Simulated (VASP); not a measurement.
A run of VASP 6.6.1:

The input INCAR:

```
ALGO     = Normal         # electronic algorithm
EDIFF    = 1E-7           # SCF threshold, eV
ENCUT    = 520            # plane-wave cutoff, eV
GGA      = PE             # functional
ISIF     = 2              # what is computed and relaxed
ISMEAR   = -1             # smearing method
ISPIN    = 2              # spin polarisation
LASPH    = True           # aspherical terms in the spheres
LCHARG   = False          # write CHGCAR
LMAXMIX  = 4              # l up to which the mixer works
LORBIT   = 11             # projections on sites
LREAL    = False          # projectors in reciprocal space
LWAVE    = False          # write WAVECAR
MAGMOM   = 0 0 0 0 1 1 1  # initial moments
NBANDS   = 56             # bands
NELM     = 100            # most SCF steps
PREC     = Accurate       # precision mode
SIGMA    = 0.05           # smearing width, eV
```

KPOINTS

```
k-points
0
Gamma
  7 7 5
```

The input POSCAR:

```
Ni3Sn4
1.0
    6.1070000000     -2.0300000000      0.0000000000
    6.1070000000      2.0300000000      0.0000000000
   -1.3507765964      0.0000000000      5.0411668874
Sn Ni
4 3
Direct
    0.5714000000      0.5714000000      0.3136000000
    0.4286000000      0.4286000000      0.6864000000
    0.8282000000      0.8282000000      0.1877000000
    0.1718000000      0.1718000000      0.8123000000
    0.7853000000      0.7853000000      0.6631000000
    0.2147000000      0.2147000000      0.3369000000
    0.0000000000      0.0000000000      0.0000000000
```

Potentials or basis: VASP PAW PBE potentials, release 64 (Sn_d, Ni).

Launch:

```sh
$ cat potpaw_PBE.64/Sn_d/POTCAR potpaw_PBE.64/Ni/POTCAR > POTCAR
$ mpirun -np 1 vasp_std > vasp.out
```

Hardware: 1 thread of Intel(R) Xeon(R) Platinum 8375C CPU @ 2.90GHz (Ice Lake), on a shared host.

Task: Estimate the wall time of this run.

Result: Wall time 26 min on 1 thread of Intel(R) Xeon(R) Platinum 8375C CPU @ 2.90GHz (Ice Lake) (shared host), peak memory 0.82 GiB. Counts: scf iterations 19, k points 72.
